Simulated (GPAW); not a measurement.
# CsBr (Fm-3m) in GPAW: equation of state

Aim: energy against volume of CsBr in PBE, for its equilibrium volume and stiffness.

Program: GPAW 26.7.0. These are calculated values, not measurements. Logs are shortened: lines on timing, memory, paths and dates and some standing lists are left out, and cuts for length are marked. The log counts tension as positive stress, the text compression.

## 1. Starting point

The structure is cubic, space group Fm-3m (No. 225). The conventional cell has a = 7.322 Å, b = 7.322 Å, c = 7.322 Å, α = 90.00°, β = 90.00°, γ = 90.00°. Cs (site symmetry m-3m) has 6 Br at 3.66 Å as nearest neighbours. Around Br (site symmetry m-3m) lie 6 Cs at 3.66 Å.

The cell comes from a database or a generator and needn't be the stable form of this composition.

## 2. Equation of state, PBE

File run.py:

```python
from ase.eos import EquationOfState
from ase.io import Trajectory, read
from ase.units import GPa
from gpaw import GPAW, PW

atoms = read('CsBr.xyz')

traj = Trajectory('eos.traj', 'w')
volumes, energies = [], []
for x in [0.94, 0.96, 0.98, 1.0, 1.02, 1.04, 1.06]:
    a = atoms.copy()
    a.set_cell(atoms.cell * x**(1 / 3), scale_atoms=True)
    calc = GPAW(mode=PW(600),
                xc='PBE',
                kpts={'size': (6, 6, 6), 'gamma': True},
                occupations={'name': 'fermi-dirac', 'width': 0.05},
                nbands=16,
                convergence={'density': 1e-05, 'energy': 1e-05},
                maxiter=150,
                txt=f'eos-{x:.2f}.txt')
    a.calc = calc
    energies.append(a.get_potential_energy(force_consistent=True))
    volumes.append(a.get_volume())
    p = -a.get_stress()[:3].mean() / GPa
    calc.write(f'eos-{x:.2f}.gpw')
    traj.write(a)
    print(f'{x:.2f} {volumes[-1]:10.4f} A^3 {energies[-1]:14.6f} eV {p:9.3f} GPa', flush=True)

v0, e0, B = EquationOfState(volumes, energies, eos='birchmurnaghan').fit()
print(f'V0 = {v0:.4f} A^3, E0 = {e0:.6f} eV, B0 = {B / GPa:.2f} GPa')
```

File CsBr.xyz:

```xyz
2
Lattice="0.0000000000 3.6610350593 3.6610350593 3.6610350593 0.0000000000 3.6610350593 3.6610350593 3.6610350593 0.0000000000" Properties=species:S:1:pos:R:3 pbc="T T T"
Cs     0.0000000000      0.0000000000      0.0000000000
Br     3.6610350593      3.6610350593      3.6610350593
```

Potentials or basis: GPAW PAW data sets (gpaw-data 1.2.1), pw.

Command:

```sh
> OMP_NUM_THREADS=1 python run.py
```

Standard output:

```text
__  _  _
 | _ |_)|_||  |
 |__||  | ||/\| - 26.7.0

Input parameters:
  mode=PW(ecut=600.0),
  convergence={'density': 1e-05, 'energy': 1e-05},
  kpts=MonkhorstPack(size=(6, 6, 6), gamma=True),
  maxiter=150,
  nbands=16,
  occupations=Occupations(name='fermi-dirac', width=0.05),
  xc=XC(name='PBE')

Diagonalizing LCAO Hamiltonian
Converting LCAO to pw mode

                   Br

       Cs

Atoms  # Å, Bohr magnetons
|   | symbol |        x |        y |        z |    initial magnetic moments |
|---|--------|----------|----------|----------|-----------------------------|
| 0 |     Cs | 0.000000 | 0.000000 | 0.000000 | ( 0.0000,  0.0000,  0.0000) |
| 1 |     Br | 3.611556 | 3.611556 | 3.611556 | ( 0.0000,  0.0000,  0.0000) |

Unit cell  # Å
| periodic |        x |        y |        z |  lengths |    angles |
|----------|----------|----------|----------|----------|-----------|
|      yes | 0.000000 | 3.611556 | 3.611556 | 5.107511 | 60.000000 |
|      yes | 3.611556 | 0.000000 | 3.611556 | 5.107511 | 60.000000 |
|      yes | 3.611556 | 3.611556 | 0.000000 | 5.107511 | 60.000000 |

Number of symmetries: 48
Symmetry operations  # r_c * U_cc + t_c -> r_c
|    | kind |            matrix            |
|----|------|------------------------------|
|  0 |  σ   |  1, 0, 0,  1, 0,-1,  1,-1, 0 |
|  1 |  C2  |  1, 0, 0,  1,-1, 0,  1, 0,-1 |
|  2 |  E   |  1, 0, 0,  0, 1, 0,  0, 0, 1 |
|  3 |  σ   |  1, 0, 0,  0, 0, 1,  0, 1, 0 |
|  4 |  C4  |  1, 0,-1,  1, 0, 0,  1,-1, 0 |
|  5 |  S6  |  1, 0,-1,  1,-1, 0,  1, 0, 0 |
|  6 |  σ   |  1, 0,-1,  0, 1,-1,  0, 0,-1 |
|  7 |  C3  |  1, 0,-1,  0, 0,-1,  0, 1,-1 |
|  8 |  S6  |  1,-1, 0,  1, 0, 0,  1, 0,-1 |
|  9 |  C4  |  1,-1, 0,  1, 0,-1,  1, 0, 0 |
| 10 |  C3  |  1,-1, 0,  0,-1, 1,  0,-1, 0 |
| 11 |  σ   |  1,-1, 0,  0,-1, 0,  0,-1, 1 |
| 12 |  σ   |  0, 1, 0,  1, 0, 0,  0, 0, 1 |
| 13 |  C4  |  0, 1, 0,  0, 1,-1, -1, 1, 0 |
| 14 |  C3  |  0, 1, 0,  0, 0, 1,  1, 0, 0 |
| 15 |  S6  |  0, 1, 0, -1, 1, 0,  0, 1,-1 |
| 16 |  C2  |  0, 1,-1,  1, 0,-1,  0, 0,-1 |
| 17 |  σ   |  0, 1,-1,  0, 1, 0, -1, 1, 0 |
| 18 |  S4  |  0, 1,-1,  0, 0,-1,  1, 0,-1 |
| 19 |  C4  |  0, 1,-1, -1, 1, 0,  0, 1, 0 |
| 20 |  C3  |  0, 0, 1,  1, 0, 0,  0, 1, 0 |
| 21 |  σ   |  0, 0, 1,  0, 1, 0,  1, 0, 0 |
| 22 |  S6  |  0, 0, 1,  0,-1, 1, -1, 0, 1 |
| 23 |  C4  |  0, 0, 1, -1, 0, 1,  0,-1, 1 |
| 24 |  S4  |  0, 0,-1,  1, 0,-1,  0, 1,-1 |
| 25 |  C3  |  0, 0,-1,  0, 1,-1,  1, 0,-1 |
| 26 |  C2  |  0, 0,-1,  0,-1, 0, -1, 0, 0 |
| 27 |  S6  |  0, 0,-1, -1, 0, 0,  0,-1, 0 |
| 28 |  S4  |  0,-1, 1,  1,-1, 0,  0,-1, 0 |
| 29 |  C4  |  0,-1, 1,  0, 0, 1, -1, 0, 1 |
| 30 |  C2  |  0,-1, 1,  0,-1, 0,  1,-1, 0 |
| 31 |  σ   |  0,-1, 1, -1, 0, 1,  0, 0, 1 |
| 32 |  C3  |  0,-1, 0,  1,-1, 0,  0,-1, 1 |
| 33 |  S6  |  0,-1, 0,  0, 0,-1, -1, 0, 0 |
| 34 |  S4  |  0,-1, 0,  0,-1, 1,  1,-1, 0 |
| 35 |  C2  |  0,-1, 0, -1, 0, 0,  0, 0,-1 |
| 36 |  C2  | -1, 1, 0,  0, 1, 0,  0, 1,-1 |
| 37 |  S6  | -1, 1, 0,  0, 1,-1,  0, 1, 0 |
| 38 |  S4  | -1, 1, 0, -1, 0, 1, -1, 0, 0 |
| 39 |  C3  | -1, 1, 0, -1, 0, 0, -1, 0, 1 |
| 40 |  S6  | -1, 0, 1,  0, 0, 1,  0,-1, 1 |
| 41 |  C2  | -1, 0, 1,  0,-1, 1,  0, 0, 1 |
| 42 |  C3  | -1, 0, 1, -1, 1, 0, -1, 0, 0 |
| 43 |  S4  | -1, 0, 1, -1, 0, 0, -1, 1, 0 |
| 44 |  C2  | -1, 0, 0,  0, 0,-1,  0,-1, 0 |
| 45 |  i   | -1, 0, 0,  0,-1, 0,  0, 0,-1 |
| 46 |  σ   | -1, 0, 0, -1, 1, 0, -1, 0, 1 |
| 47 |  C2  | -1, 0, 0, -1, 0, 1, -1, 1, 0 |

BZ-sampling:
  Number of BZ points: 216
  Number of IBZ points: 16

  Monkhorst-Pack size: [6, 6, 6]
  Monkhorst-Pack shift: [0.08333333333333333, 0.08333333333333333, 0.08333333333333333]

K-points  # in reciprocal-cell coordinates
|     |                                coordinates |     weight |
|-----|--------------------------------------------|------------|
|   0 | (  0.00000000,   0.00000000,   0.00000000) | 0.00462963 |
|   1 | (  0.16666667,   0.16666667,   0.00000000) | 0.02777778 |
|   2 | (  0.16666667,   0.16666667,   0.16666667) | 0.03703704 |
|   3 | (  0.33333333,   0.16666667,   0.16666667) | 0.05555556 |
|   4 | (  0.33333333,   0.33333333,  -0.33333333) | 0.05555556 |
|   5 | (  0.33333333,   0.33333333,   0.00000000) | 0.02777778 |
|   6 | (  0.33333333,   0.33333333,   0.16666667) | 0.11111111 |
|   7 | (  0.33333333,   0.33333333,   0.33333333) | 0.03703704 |
|   8 | (  0.50000000,   0.33333333,  -0.33333333) | 0.11111111 |
|   9 | (  0.50000000,   0.33333333,  -0.16666667) | 0.05555556 |
| ... |                                            |            |
|  15 | (  0.50000000,   0.50000000,   0.50000000) | 0.01851852 |

Plane wave coefficients: 3164
Cutoff: 600.0 eV

Spin-components: 1 (collinear spins)
Bands:           16
Projectors:      10
Spin-degeneracy: 2
Datatype:        complex128

Density:
  Valence electrons: 16.0
  Components: 1
  Grid points: [30 30 30]
  Charge: 0.0  # |e|

Potential:
  Grid points: [30 30 30]

species:
  Cs:
    name:    Caesium
    Z:       55.0
    valence: 9
    core:    46
    charge:  0.0  # [|e|]
    compensation charges:
      type: gauss
      rc: 0.33  # [Å]
      lmax: 2
    cutoffs:
      filter: 2.06  # [Å]
      core: 2.51  # [Å]
    projectors
    | kind |    occ | energy [eV] | rcut [Å] |
    |------|--------|-------------|----------|
    |   5s |  2.000 |     -26.706 |    1.164 |
    |   6s |  1.000 |      -2.085 |    1.164 |
    |   5p |  6.000 |     -13.523 |    1.058 |
    |    p |        |      13.688 |    1.058 |
    |    d |        |       0.000 |    1.058 |

    Using partial waves for Cs as LCAO basis

  Br:
    name:    Bromine
    Z:       35.0
    valence: 7
    core:    28
    charge:  0.0  # [|e|]
    compensation charges:
      type: gauss
      rc: 0.35  # [Å]
      lmax: 2
    cutoffs:
      filter: 1.98  # [Å]
      core: 2.38  # [Å]
    projectors
    | kind |    occ | energy [eV] | rcut [Å] |
    |------|--------|-------------|----------|
    |   4s |  2.000 |     -20.121 |    1.111 |
    |   4p |  5.000 |      -7.861 |    1.111 |
    |    s |        |       7.091 |    1.111 |
    |    p |        |      19.351 |    1.111 |
    |    d |        |       0.000 |    1.111 |

    Using partial waves for Br as LCAO basis

Reference energy: -282702.324215  # eV

eigensolver:
  PPCG
  Converge bands: occupied
  niter=2

density mixing:
  MSR1-Mixer
  Pratt-step length: 0.05
  Maximum mixing coefficient: 0.75
  Old densities: 10
  SVD Regularization: 0.005
  Good broyden scale: 1.0
  Trust region scale: 1.0
  Backstep threshold: 4.0
  History deletion threshold: 6.0
  Fourier metric: weight=20.0, sigma=0.015

occupation numbers:
  Fermi-Dirac:
    width: 0.0500  # eV

poisson solver:
  ecut: 4800.0  # eV

xc functional:
  name: PBE with 2 nearest neighbor stencil

convergence criteria:
- Maximum integral of absolute [dens]ity change: 1e-05 electrons / valence electron
- Maximum [total energy] change in last 3 cyles: 1e-05 eV / valence electron
- Maximum integral of absolute [eigenst]ate change: 4e-08 eV^2 / valence electron
maximum number of iterations: 150

SCF iterations
|iter     | |      energy | eigst |  dens |
|---------|-|-------------|-------|-------|
|iter:   1| |   -6.337002 | -1.01 |       |
|iter:   2| |   -6.280533 | -3.08 | -1.22 |
|iter:   3| |   -6.044036 | -2.15 | -1.25 |
|iter:   4| |   -6.046022 | -3.75 | -1.74 |
|iter:   5| |   -6.047536 | -4.29 | -2.14 |
|iter:   6| |   -6.047677 | -5.24 | -2.83 |
|iter:   7| |   -6.047689c| -6.34 | -3.42 |
|iter:   8| |   -6.047689c| -7.47c| -4.13 |
|iter:   9| |   -6.047689c| -7.93c| -5.15c|

Converged in 9 steps
Energy contributions relative to reference atoms: (reference = -282702.324215)

Energy contributions:
  Kinetic:           9.161282
  Coulomb:          -8.499357
  Zero:             -0.041358
  External:          0.000000
  Xc:               -6.668255
  Entropy:          -0.000000
  Spinorbit:         0.000000
  ----------------------------
  Free energy:      -6.047689
  Extrapolated:     -6.047689

dipole moment: (-40.624946, -40.624946, -40.624946)  # |e|*Ang

Fermi level: 2.463
Eigenvalues  # (at kpt = [0.000, 0.000, 0.000])
| band index |      eig [eV] | occ [0-2] |
|------------|---------------|-----------|
|          0 |       -18.579 |     2.000 |
|          1 |       -11.350 |     2.000 |
|          2 |        -5.371 |     2.000 |
|          3 |        -5.371 |     2.000 |
|          4 |        -5.371 |     2.000 |
|          5 |         0.693 |     2.000 |
[... 8 lines left out ...]
|         14 |        10.754 |     0.000 |
|         15 |        16.326 |     0.000 |

Gap: 4.443 eV
Transition (v -> c):
  (s=0, k=0, n=7, [0.00, 0.00, 0.00]) -> (s=0, k=0, n=8, [0.00, 0.00, 0.00])
No difference between direct/indirect transitions

Stress tensor  # eV/Ang^3
|         x |         y |         z |
|-----------|-----------|-----------|
| -0.005489 |  0.000000 |  0.000000 |
|  0.000000 | -0.005489 | -0.000000 |
|  0.000000 | -0.000000 | -0.005489 |

# Writing to eos-0.96.gpw (mode='')
```

Run time: 2 min. Hardware: 1 thread of Arm Neoverse V1, shared host; peak memory 0.3 GiB.

What came out:

```yaml
Equilibrium_volume: 50.60 Å³/atom
Bulk_modulus: 10.3 GPa
Pressure_derivative_of_the_bulk_modulus: 5.2
```

Energy against volume, from the lowest point:
```
volume (Å³/atom)  energy (meV/atom)
          46.125              15.29
          47.107               8.89
          48.088               4.35
          49.070               1.48
          50.051               0.08
          51.032               0.00
          52.014               1.08
```
